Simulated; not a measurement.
**Spin–orbit splittings in TiRu**

```yaml
crystal:
  lattice:
    - [3.06700, 0.00000, 0.00000]
    - [0.00000, 3.06700, 0.00000]
    - [0.00000, 0.00000, 3.06700]
  atoms:
    - { symbol: Ti, position: [0.50000, 0.50000, 0.50000] }
    - { symbol: Ru, position: [0.00000, 0.00000, 0.00000] }
```

Atom numbers follow the list: Ti1, Ru2.

The cell is COD entry 1527977, as deposited and not checked against the literature; nothing was relaxed.

Levels of theory: DFT, PBE, all-electron LAPW, scalar-relativistic; DFT, PBE, all-electron LAPW, Dirac equation with spin-orbit coupling.

Settings: a Γ-centred 12×12×12 k mesh, Fermi–Dirac smearing of 0.05 eV, basis error target 0.5 meV/atom, no spin polarisation.

Levels between -8 and 1 eV, each run counted from its own valence-band top where it has a gap, else its Fermi level. Scalar levels are listed once for both spins; with the coupling every spinor state is counted. Levels near the edges of the range can cross them.

Question: At Γ (0.000, 0.000, 0.000) the scalar-relativistic levels are -7.23, -4.97 (×2), -1.52 (×3). What are they with spin–orbit coupling?

Answer: -7.23 (×2), -4.97 (×4), -1.58 (×4), -1.41 (×2).

Question: At X (0.000, 0.500, 0.000) the scalar-relativistic levels are -4.36, -3.41, -3.17, -1.77 (×2), -0.94, -0.58, 0.62 (×2). What are they with spin–orbit coupling?

Answer: -4.36 (×2), -3.43 (×2), -3.18 (×2), -1.85 (×2), -1.71 (×2), -0.94 (×2), -0.57 (×2), 0.59 (×2), 0.65 (×2).

Question: At M (0.500, 0.500, 0.000) the scalar-relativistic levels are -5.03, -4.80, -3.11 (×2), 0.46, 0.91. What are they with spin–orbit coupling?

Answer: -5.03 (×2), -4.80 (×2), -3.15 (×2), -3.07 (×2), 0.46 (×2), 0.91 (×2).

Time and hardware: of two timed runs behind this (inputs of 2 atoms), the shorter took 43 s of wall time and the longer 5.2 min, on one thread of Arm Neoverse V1. Launch command: `dft run input.yaml --threads 1 --pin off --max-ram 2048MiB --backend cpu --events-out ev --progress --plain --runs-dir out`. The hosts were shared, and the program was a development build.
